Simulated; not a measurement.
# Find the missing element

Cell vectors (Å):

```
0.0000 2.6945 2.6945
2.6945 0.0000 2.6945
2.6945 2.6945 0.0000
```

```tsv
atom	a	b	c
Zn	0.7500	0.7500	0.7500
X	0.0000	0.0000	0.0000
```

Theory: r²SCAN, all-electron LAPW, scalar-relativistic. k mesh 6×6×6, fixed occupations.

Harmonic phonons of a crystal by Kohn-Sham DFT at the given cell, standard atomic masses, acoustic sum rule imposed; negative wavenumbers are unstable modes.

| point | q a (r.l.u.) | q b (r.l.u.) | q c (r.l.u.) | branch | phonon wavenumber (cm⁻¹) |
| --- | --- | --- | --- | --- | --- |
| Gamma | 0 | 0 | 0 | 4 | 273.6 |
| L | 0.5 | 0 | 0 | 1 | 72 |
| L | 0.5 | 0 | 0 | 3 | 196.7 |
| L | 0.5 | 0 | 0 | 4 | 288.6 |
| L | 0.5 | 0 | 0 | 6 | 338 |
| X | 0.5 | 0.5 | 0 | 1 | 93 |
| X | 0.5 | 0.5 | 0 | 3 | 212.3 |
| X | 0.5 | 0.5 | 0 | 4 | 309.2 |
| X | 0.5 | 0.5 | 0 | 6 | 327.3 |

Problem. All X atoms are one element. Which one was computed?

Solution. S; the crystal is ZnS (F-43m).

Keep in mind: no LO-TO term at the zone centre.

Cost: the r2SCAN phonon run behind this needed 4.5 min (wall time) on 2 threads of Arm Neoverse V1, with a peak memory of 0.66 GiB. Command: `dft run input.yaml --threads 2 --pin off --max-ram 5120MiB --backend cpu --events-out ev --progress --plain --runs-dir out`. The host was shared, and the program was a development build.
